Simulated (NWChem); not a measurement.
**C4H6 (cyclobutene) at SVWN5/DGauss-DZVP**

What is the vertical ionisation energy of C4H6 (cyclobutene) at SVWN5/DGauss-DZVP? 

The results are computed with NWChem 7.3.0.

2 further runs of the same task are left out: 1 that didn't finish, 1 set aside as unsound or not needed.

**Measured values to compare with.**

NIST CCCBDB quotes, for the gas: dipole moment 0.13 D.

The runs below are set against these values where they give the same quantity.

### 1 The structure to begin with

C4H6 has 10 atoms, charge 0, and is taken as a singlet. As SMILES, `C1=CCC1`. The shape is that of a PBE0-D4/def2-TZVP optimisation.

Bond lengths: C1–C2 1.334 Å, C2–C3 1.508 Å, C1–C4 1.508 Å, C3–C4 1.558 Å, C1–H5 1.084 Å, C2–H6 1.084 Å, C3–H7 1.093 Å, C3–H8 1.094 Å, C4–H9 1.093 Å, C4–H10 1.094 Å. Some angles: C1–C2–C3 94.3°, C2–C1–C4 94.3°, C2–C3–C4 85.7°, C1–C4–C3 85.7°, C1–C2–H6 133.5°, C3–C2–H6 132.2°, C2–C1–H5 133.5°, C4–C1–H5 132.2°, C2–C3–H7 115.8°, C2–C3–H8 115.8°.

### 2 The energy at SVWN5/DGauss-DZVP

Input file input.nw:

```
start input
title "C4H6 energy"
memory total 2200 mb
charge 0

geometry units angstroms noautosym nocenter noautoz
  C       -0.330000       1.010500      -0.386400
  C       -1.095000       0.121800       0.249600
  C        0.015700      -0.884200       0.415100
  C        0.909300       0.154000      -0.327900
  H       -0.516400       1.994800      -0.800900
  H       -2.137500       0.111500       0.547000
  H       -0.118800      -1.833400      -0.110700
  H        0.317500      -1.095900       1.444600
  H        1.737300       0.553600       0.264000
  H        1.301000      -0.184000      -1.291300
end

basis spherical bse
  * library DGauss-DZVP
end

dft
  xc slater vwn_5
  grid fine
  convergence energy 1e-08
  iterations 100
  mulliken
  noprint "final vectors analysis"
end

task dft energy
```

The run is started by

```sh
nwchem input.nw > input.out
```

Standard output:

```text
[...]
          Wavefunction type:  closed shell.
          No. of atoms     :    10
          No. of electrons :    30
[...]
          Charge           :     0
          Spin multiplicity:     1
[...]
          AO basis - number of functions:    68
[...]
              XC Information
              --------------
                        Slater Exchange Functional  1.000 local
                      VWN V Correlation Functional  1.000 local
[...]
 d= 0,ls=0.0,diis     1   -154.4918519202 -2.68D+02  8.79D-03  4.25D-01     1.1
[...]
 d= 0,ls=0.0,diis     7   -154.5244316876 -5.87D-09  1.94D-06  3.37D-08     5.3
         Total DFT energy =     -154.524431687563
      One electron energy =     -433.374905495385
           Coulomb energy =      187.497712355158
    Exchange-Corr. energy =      -22.342182540494
 Nuclear repulsion energy =      113.694943993158
[...]
      Total Density - Mulliken Population Analysis
     ---------------------------------------------
    Atom       Charge   Shell Charges
 -----------   ------   -------------------------------------------------------
    1 C    6     6.23   2.00  0.76  0.49  2.51  0.43  0.06
    2 C    6     6.23   2.00  0.76  0.49  2.51  0.43  0.06
    3 C    6     6.50   2.00  0.75  0.54  2.61  0.54  0.06
    4 C    6     6.50   2.00  0.75  0.54  2.61  0.54  0.06
    5 H    1     0.76   0.54  0.22
    6 H    1     0.76   0.54  0.22
    7 H    1     0.75   0.54  0.21
    8 H    1     0.75   0.54  0.21
    9 H    1     0.75   0.54  0.21
   10 H    1     0.75   0.54  0.21
[...]
```

It took 6 s on 1 thread of Intel Xeon 6975P-C (Granite Rapids), shared host; peak memory 0.12 GiB.

### 3 The doublet cation

Input file m1.nw:

```
echo
start m1
title "C4H6"
memory total 2200 mb
charge 1

geometry units angstroms noautosym nocenter noautoz
  C    -0.330000    1.010500   -0.386400
  C    -1.095000    0.121800    0.249600
  C     0.015700   -0.884200    0.415100
  C     0.909300    0.154000   -0.327900
  H    -0.516400    1.994800   -0.800900
  H    -2.137500    0.111500    0.547000
  H    -0.118800   -1.833400   -0.110700
  H     0.317500   -1.095900    1.444600
  H     1.737300    0.553600    0.264000
  H     1.301000   -0.184000   -1.291300
end

basis spherical bse
  * library DGauss-DZVP
end

dft
  xc slater vwn_5
  mult 2
  grid fine
  convergence energy 1e-08
  maxiter 100
  mulliken
  noprint "final vectors analysis"
end

task dft energy
```

The run is started by

```sh
nwchem m1.nw > m1.out
```

Standard output:

```text
[...]
          Wavefunction type:  spin polarized.
          No. of atoms     :    10
          No. of electrons :    29
[...]
          Charge           :     1
          Spin multiplicity:     2
[...]
          AO basis - number of functions:    68
[...]
              XC Information
              --------------
                        Slater Exchange Functional  1.000 local
                      VWN V Correlation Functional  1.000 local
[...]
 d= 0,ls=0.0,diis     1   -154.0906188026 -2.68D+02  8.08D-03  2.35D-01     2.2
[...]
 d= 0,ls=0.5,diis    98   -154.1702720721 -9.44D-09  3.89D-09  3.87D-09    96.4
[...]
         Total DFT energy =     -154.170272079853
      One electron energy =     -425.561980803384
           Coulomb energy =      179.734825841398
    Exchange-Corr. energy =      -22.038061111025
 Nuclear repulsion energy =      113.694943993158
[...]
      Total Density - Mulliken Population Analysis
     ---------------------------------------------
    Atom       Charge   Shell Charges
 -----------   ------   -------------------------------------------------------
    1 C    6     6.02   2.00  0.80  0.53  2.40  0.23  0.06
    2 C    6     6.02   2.00  0.80  0.53  2.40  0.23  0.06
    3 C    6     6.52   2.00  0.75  0.58  2.63  0.50  0.05
    4 C    6     6.52   2.00  0.75  0.58  2.63  0.50  0.05
    5 H    1     0.67   0.52  0.14
    6 H    1     0.67   0.52  0.14
    7 H    1     0.65   0.52  0.13
    8 H    1     0.65   0.52  0.13
    9 H    1     0.65   0.52  0.13
   10 H    1     0.65   0.52  0.13
[...]
      <S2> =      0.7513 (Exact =     0.7500)
[...]
```

Wall time 98 s (1 thread of Intel Xeon 6975P-C (Granite Rapids), shared host); peak memory 0.12 GiB.

### 4 Summary of results

Level: SVWN5/DGauss-DZVP.

| quantity | value |
| --- | --- |
| singlet C4H6: total energy | -154.52443 Eh |
| singlet C4H6: dipole moment | 0.27 D |
| doublet cation: total energy | -154.17027 Eh |
| doublet cation: ⟨S²⟩ | 0.751 |
| vertical ionisation energy (to the doublet cation) | 9.637 eV |

**Reading.** The vertical ionisation energy comes to 9.64 eV (222 kcal/mol). At SVWN5/DGauss-DZVP: Experiment gives 0.13 D for the dipole moment (NIST CCCBDB), so the computed value is 0.14 D (107 %) too high. Mulliken charges (doublet cation) run from -0.52 on C3 to +0.35 on H7.
